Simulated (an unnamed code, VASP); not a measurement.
## InGaP2 in VASP and in the unnamed code

```
CELL_PARAMETERS angstrom
2.01376 1.16265 6.58982
-2.01376 1.16265 6.58982
0.00000 -2.32530 6.58982
ATOMIC_POSITIONS crystal
In 0.49975 0.49975 0.49975
Ga 0.99978 0.99978 0.99978
P 0.37004 0.37004 0.37004
P 0.88043 0.88043 0.88043
```

Change from the starting cell: volume scaled by 0.98.

Alike in both runs: task single point; functional PBE; k mesh 8 × 8 × 8; occupations fermi-dirac, width 0.05 eV; no spin polarisation.

```csv
,VASP,unnamed code
version,VASP 6.6.1,unnamed code
potentials or method,"VASP PAW PBE potentials, release 64 (In_d, Ga_d, P)",unnamed-code PAW
plane-wave cutoff (eV),520,420
valence electrons in the cell,36,36
```

|  | VASP | unnamed code | unnamed code less VASP |
| --- | --- | --- | --- |
| gap on the k mesh at the Fermi level (eV) | 0.66 | 0.66 | +0.007 |
| least direct gap on the mesh (eV) | 0.66 | 0.66 | +0.007 |
| pressure (GPa) | 1.5 | 1.5 | +0.03 |
| largest component of the traceless stress (GPa) | 0.05 | 0.06 | +0.012 |
| rms of the force components (eV/Å) | 0.031 | 0.032 | +0.0011 |

Atom by atom the forces differ by 0.002 eV/Å (rms over components). The functional is the same, so the differences come from potentials, cutoffs and numerics.

Caveats: spin-orbit coupling is left out, which moves the levels of the heavy elements. A k mesh can miss the band edges.

Run times:

|  | VASP | unnamed code |
| --- | --- | --- |
| wall time | not given | 6.2 s |
| run on | 1 core | 2 threads |
| processor | AMD EPYC 9R45 (Zen 5) | Intel Xeon at 2.7 GHz |
| launch command | `mpirun -np 1 vasp_std > vasp.out` | `dft run input.yaml --threads 2 --pin off --max-ram 5120MiB --backend cpu --events-out ev --progress --plain --runs-dir out` |

Each run was timed once on a shared host, so it is rough. A time includes anything else that the run computed. The unnamed code was a development build. These times show the scale of the cost.
